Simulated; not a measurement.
**HgBr: do energies and stresses tell the same story?**

Level of theory: DFT PBE+D3(BJ), scalar-relativistic, plane waves, PAW.

Cutoff 420 eV; k points 8×8×8 on the computed 4-atom cell (Γ-centred); Gaussian smearing, width 0.02 eV; no spin polarisation.

Relaxed cell: I4/mmm, a = 4.650 Å, b = 4.650 Å, c = 11.282 Å, α = 90.00°, β = 90.00°, γ = 90.00°, 4 atoms in the primitive cell. Whether it is the stable form of this composition wasn't checked.

Energies at zero smearing and pressures from the stress tensor, at volumes with shape and atoms relaxed:
```json
{"V (Å³/atom)": "26.836", "E − E(first) (meV/atom)": "0.00", "P (GPa)": "3.570"}
{"V (Å³/atom)": "27.751", "E − E(first) (meV/atom)": "-16.68", "P (GPa)": "2.321"}
{"V (Å³/atom)": "28.666", "E − E(first) (meV/atom)": "-27.05", "P (GPa)": "1.347"}
{"V (Å³/atom)": "29.581", "E − E(first) (meV/atom)": "-32.47", "P (GPa)": "0.587"}
{"V (Å³/atom)": "30.495", "E − E(first) (meV/atom)": "-34.06", "P (GPa)": "-0.002"}
{"V (Å³/atom)": "31.410", "E − E(first) (meV/atom)": "-32.70", "P (GPa)": "-0.450"}
{"V (Å³/atom)": "32.325", "E − E(first) (meV/atom)": "-29.09", "P (GPa)": "-0.790"}
{"V (Å³/atom)": "33.545", "E − E(first) (meV/atom)": "-21.72", "P (GPa)": "-1.114"}
```

Problem. Check P = −dE/dV between neighbouring volumes, and get the bulk modulus from the pressures alone.

Solution. With 1 eV/Å³ = 160.2 GPa:
```json
{"middle V (Å³/atom)": "27.293", "−ΔE/ΔV (GPa)": "2.921", "mean P (GPa)": "2.946"}
{"middle V (Å³/atom)": "28.208", "−ΔE/ΔV (GPa)": "1.815", "mean P (GPa)": "1.834"}
{"middle V (Å³/atom)": "29.123", "−ΔE/ΔV (GPa)": "0.950", "mean P (GPa)": "0.967"}
{"middle V (Å³/atom)": "30.038", "−ΔE/ΔV (GPa)": "0.279", "mean P (GPa)": "0.293"}
{"middle V (Å³/atom)": "30.953", "−ΔE/ΔV (GPa)": "-0.238", "mean P (GPa)": "-0.226"}
{"middle V (Å³/atom)": "31.868", "−ΔE/ΔV (GPa)": "-0.633", "mean P (GPa)": "-0.620"}
{"middle V (Å³/atom)": "32.935", "−ΔE/ΔV (GPa)": "-0.967", "mean P (GPa)": "-0.952"}
```

The two differ by 0.024 GPa at most. The mean of two end pressures misses the average over a step by about ΔV² P″/12, up to 0.024 GPa here; with that taken off 0.004 GPa remains. Around V = 30.495 Å³/atom, the two neighbours give B = −V ΔP/ΔV = 30.495 × 1.037 / 1.830 = 17.3 GPa, against B0 = 17.2 GPa from the Birch–Murnaghan fit of the energies.

Spin–orbit coupling is left out, which can shift energies with elements as heavy as these.

Cost: 9 runs of about 8 core-minutes in all, on Arm Neoverse V2 (shared hosts).